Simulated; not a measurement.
Wanted: the native input for a run.

```yaml
Task: relaxation of cell and atoms
Functional: PBEsol
Potentials_or_basis: all-electron LAPW, relativistic spinors
Basis_error_allowed: 0.001 eV/atom
k_mesh: 7 × 7 × 7
Occupations: fermi-dirac, width 0.05 eV
Spin: spin-orbit coupling, no magnetisation
```

TiRu:

```
Ru Ti
1.0
     3.06700    0.00000    0.00000
     0.00000    3.06700    0.00000
     0.00000    0.00000    3.06700
Ru Ti
1 1
Cartesian
  0.0000 0.0000 0.0000
  1.5335 1.5335 1.5335
```

One way to write it, as run:

input.yaml

```yaml
crystal:
  lattice:
    - [3.067, 0.0, 0.0]
    - [0.0, 3.067, 0.0]
    - [0.0, 0.0, 3.067]
  atoms:
    - { symbol: Ru, position: [0.0, 0.0, 0.0] }
    - { symbol: Ti, position: [0.5, 0.5, 0.5] }
kpoints:
  mp_grid: { grid: [7, 7, 7] }
scf:
  occupations: { method: fermi_dirac, width: 0.05 }
hamiltonian:
  xc: pbesol
  pseudopotentials: { kind: all_electron, lapw: { basis_error: 0.001 } }
magnetization:
  noncollinear: true
  spin_orbit: true
output:
  forces: true
  stress: true
relax:
  f_tol: 0.01
  max_steps: 60
  cell: {}
```

Potentials or basis: all-electron LAPW, relativistic spinors.

Launch:

```sh
$ dft run input.yaml --threads 1 --pin off --max-ram 3072MiB --backend cpu --events-out ev --progress --plain --runs-dir out
```

Results of the run:

| Item | Value |
| --- | --- |
| Relaxed volume | 14.16 Å³/atom |
| Relaxed cell | a = 3.048 Å, b = 3.048 Å, c = 3.048 Å, α = 90.00°, β = 90.00°, γ = 90.00° |
| Space group after relaxing (to 0.05 Å) | Pm-3m (No. 221) |
| Energy gained by relaxing | 3.5 meV/atom |
| Ionic steps | 5 |
| Pressure after relaxing | 0.0 GPa |

Caveat: the k mesh is thin for a metal, which can move the energy by tens of meV per atom.

It took 3.8 min on 1 thread of Arm Neoverse V1, with other jobs on the host, peak memory 0.51 GiB.
